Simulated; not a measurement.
**GdTiSi, a database entry at a rescaled volume**

```xyz
6
Lattice="4.0442 0.0000 0.0000 0.0000 4.0442 0.0000 0.0000 0.0000 7.6365" Properties=species:S:1:pos:R:3 pbc="T T T"
Ti    3.0331    1.0110    0.0000
Ti    1.0110    3.0331    0.0000
Gd    1.0110    1.0110    4.9714
Gd    3.0331    3.0331    2.6651
Si    1.0110    1.0110    1.8633
Si    3.0331    3.0331    5.7732
```

The numbers come from plane-wave PAW DFT: r2SCAN, with U_eff = 2.73 eV on Gd f, U_eff = 6.33 eV on Ti d (all-electron-ortho-atomic projectors), collinear spin, 500 eV, 6×6×3 Γ-centred k points, fermi-dirac occupations (width 0.1 eV). Nothing was relaxed.

Magnetic state (reached from a saved solution, and it need not be the lowest): Ti1 up, Ti2 down, Gd3 up, Gd4 up.

- Moments: Ti1 +2.11, Ti2 -1.53, Gd3 +7.63, Gd4 +7.63 μB of spin moment in Bader basins; net size 15.98 μB a cell.
- Stress: The pressure is 11.7 GPa (compression positive), so with the atoms held at these fractions the cell would first expand; the forces are large, so a full relaxation may end otherwise. The principal stresses 8.0, 13.5, 13.5 GPa differ, so its shape would change too.
- Charges: Bader charges in e: Gd +1.28, Ti +0.76 to +1.00, Si -2.16. In the mean Gd gives up most and Si takes most.
- Forces: The largest is on Gd3 (and as large on other atoms): 1.07 eV/Å, components (0.00, 0.00, -1.07). It makes 106° with the line to a nearest neighbour, Si6 at 2.97 Å.
- Electronic structure: It is a metal, with about 1.1 states/eV a cell as the mean within 0.25 eV of the Fermi level, mostly Gd d (60 %), Ti d (19 %) and Si p (14 %).

Origin: a database entry at a rescaled volume. Caveats: atoms or cell far from equilibrium.

Run time: the run behind this (6 atoms in its input) needed 4.8 min on one thread (processor not recorded). The program was a development build.
